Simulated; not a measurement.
## Equation of state of LaBi under LDA

The structure is cubic, space group Fm-3m (No. 225). The conventional cell has a = 6.565 Å, b = 6.565 Å, c = 6.565 Å, α = 90.00°, β = 90.00°, γ = 90.00°. Around Bi (site symmetry m-3m) lie 6 La at 3.28 Å. La (site symmetry m-3m) is surrounded by 6 Bi at 3.28 Å.

The cell was scaled at fixed shape and fractions and run with an electronic-structure code, all-electron LAPW, scalar-relativistic; LDA, k mesh 7 × 7 × 7 on the cell of 2 atoms, fermi-dirac occupations of 0.05 eV, no spin polarisation, no spin-orbit coupling. Energies are those that the program minimises, any entropy of the smearing included. For a metal such a mesh isn't converged to the digits shown.

| V (Å³/atom) | energy over the lowest row (meV/atom) |
| --- | --- |
| 33.2462 | 6.80 |
| 33.9536 | 0.64 |
| 34.6609 | 0.00 |
| 35.3683 | 4.31 |
| 36.0757 | ? |
| 36.7830 | 25.77 |
| 37.4904 | 42.03 |

Question: Fit the third-order Birch-Murnaghan form, give V0, B0 and B′, and predict the energy left open.

Answer: With y = (V0/V)^(2/3), E = E0 + (9 V0 B0/16) [(y - 1)³ B′ + (y - 1)² (6 - 4y)]. Least squares through the rows shown give V0 = 34.3906 Å³/atom, E0 = -0.37 meV, B0 = 56.79 GPa (1 eV/Å³ = 160.218 GPa) and B′ = 4.39, with a largest miss of 0.00 meV. At V = 36.0757 the form with these constants gives 13.06 meV; the run gave 13.05 meV an atom. Measured volume: 35.61 Å³/atom (arxiv:1604.08945), so the fit lies -3.4 % from it. Measured modulus: 52 GPa (arxiv:1607.03560), so the fit lies +9.2 % from it. The runs are for a static lattice.

Time and hardware: the LDA equation of state behind this (2 atoms in its input) took 26 s on 2 threads of Arm Neoverse V2. The host was shared, and the program was a development build.
